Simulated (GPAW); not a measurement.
Runs of GPAW 26.7.0 on Ti3Nb. The structure is cubic, space group Pm-3m (No. 221). Conventional cell: a = 4.133 Å, b = 4.133 Å, c = 4.133 Å, α = 90.00°, β = 90.00°, γ = 90.00°. Nb (site symmetry m-3m) has 12 Ti at 2.92 Å as nearest neighbours. Around Ti (site symmetry 4/mmm) lie 4 Nb at 2.92 Å and 8 Ti at 2.92 Å. The cell comes from a database or a generator and needn't be the stable form of this composition.

| task | level | potentials or basis | cell | optimizer | fmax | max steps | convergence | band path | gap on the mesh (eV) | pressure (GPa) | relaxed volume (Å³/atom) |
| --- | --- | --- | --- | --- | --- | --- | --- | --- | --- | --- | --- |
| relaxation of cell and atoms | PBEsol | PAW data sets generated in the run's folder for this functional, pw | relaxed | BFGS | 0.02 eV/Å | 60 | density=1e-05 forces=0.0001 | - | none | 0.2 | 16.86 |
| relaxation of cell and atoms | PBEsol+D3(BJ) | PAW data sets generated in the run's folder for this functional, pw | relaxed | BFGS | 0.02 eV/Å | 60 | density=1e-05 forces=0.0001 | - | none | -0.1 | (b) |
| band structure | LDA | the program's PAW data sets (release 1.2.1) made for this functional, pw | as given | - | - | - | - | GXMGRX,MR | - | -9.7 | - |
| relaxation of cell and atoms | PBEsol+D4 | PAW data sets generated in the run's folder for this functional, pw | relaxed | BFGS | 0.02 eV/Å | 60 | density=1e-05 forces=0.0001 | - | none | 0.0 | (a) |
| relaxation of cell and atoms | PBEsol+D3 | PAW data sets generated in the run's folder for this functional, pw | relaxed | BFGS | 0.02 eV/Å | 60 | density=1e-05 forces=0.0001 | - | none | 0.0 | 16.26 |
| band structure | PBEsol | PAW data sets generated in the run's folder for this functional, pw | as given | - | - | - | - | GXMGRX,MR | - | -5.4 | - |
| relaxation of cell and atoms | PBEsol+D3(BJ)+ATM | PAW data sets generated in the run's folder for this functional, pw | relaxed | BFGS | 0.02 eV/Å | 60 | density=1e-05 forces=0.0001 | - | none | 0.0 | 16.26 |

Alike in all rows: no spin polarisation; k mesh 7 × 7 × 7; cutoff (eV) 600; smearing fermi-dirac 0.05 eV.

Problem. Estimate the missing entries.

Solution. (a) 16.72; (b) 16.08.

Caveats: the real-space grid changes only in steps as the cell moves (some runs); pairwise dispersion overbinds metals, which lowers pressure and volume (some runs).

A k mesh can miss the band edges, and the runs leave out spin-orbit coupling on Nb.

A gap of «none» marks a metal or a gap under the smearing width.

Not every run made on this cell is shown here.

Run times: 7 timed runs behind this (inputs of 4 atoms) took 2.2 to 2.9 min of wall time each (median 2.8 min), on one thread of Arm Neoverse V1. Among them: PBEsol cell relaxation, 2.2 min; PBEsol+D4 cell relaxation, 2.7 min; PBEsol+D3(BJ) cell relaxation, 2.8 min; PBEsol+D3 cell relaxation, 2.8 min; LDA band structure, 2.9 min; PBEsol band structure, 2.9 min. Each time covers all that its run computed. The hosts were shared, so the times are rough.
